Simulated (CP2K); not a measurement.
# LaTe under changes of volume

One of the cells (33.324 Å³/atom); the others are scaled copies at fixed shape and fractional positions:

```
CELL_PARAMETERS angstrom
4.55094 0.00000 0.00000
2.27547 3.94123 0.00000
2.27547 1.31374 3.71583
ATOMIC_POSITIONS crystal
La 0.00000 0.00000 0.00000
Te 0.50000 0.50000 0.50000
```

- Program: CP2K 2026.2
- Functional: PBE
- Potentials or basis: GTH_POTENTIALS La GTH-PBE-q11; POTENTIAL_UZH Te GTH-PBE-q6; TZVP-MOLOPT-SR-GTH, TZVP-MOLOPT-PBE-GTH basis
- Density cutoff: 6123 eV
- k mesh: 7 × 7 × 7
- Occupations: fermi-dirac, width 0.05 eV
- Spin: no spin polarisation

```csv
volume (Å³/atom),energy over the lowest point (meV/atom),pressure (GPa)
31.325,?,?
31.991,34.10,4.8
32.658,17.21,3.3
33.324,6.30,2.0
33.991,0.74,0.7
34.657,0.00,-0.3
35.324,3.58,-1.3
```

**Question.** What does the run at 31.325 Å³/atom give?

**Answer.** Energy over the lowest point 57.64 meV/atom; pressure 6.5 GPa.

Worked out: A Birch-Murnaghan fit of order 3 (a polynomial in V^(-2/3)) to the other rows has its minimum at 34.43 Å³/atom with B0 = V·E''(V) = 56 GPa and B' = 4.5. It gives 57.61 meV/atom at 31.325 Å³/atom, against the run's 57.64, and -dE/dV = 6.5 GPa, against 6.5.

Energies are extrapolated to zero smearing.

Caveats: the basis of atomic orbitals isn't converged, which shifts pressures, moduli and gaps.

Run times: 7 timed runs behind this (PBE single point; inputs of 2 atoms) took 72 to 89 s of wall time each (median 78 s), on one thread of Arm Neoverse V1. Launch command: `OMP_NUM_THREADS=1 cp2k.psmp -i late_eos.inp -o late_eos.out`. The hosts were shared, so the times are rough.
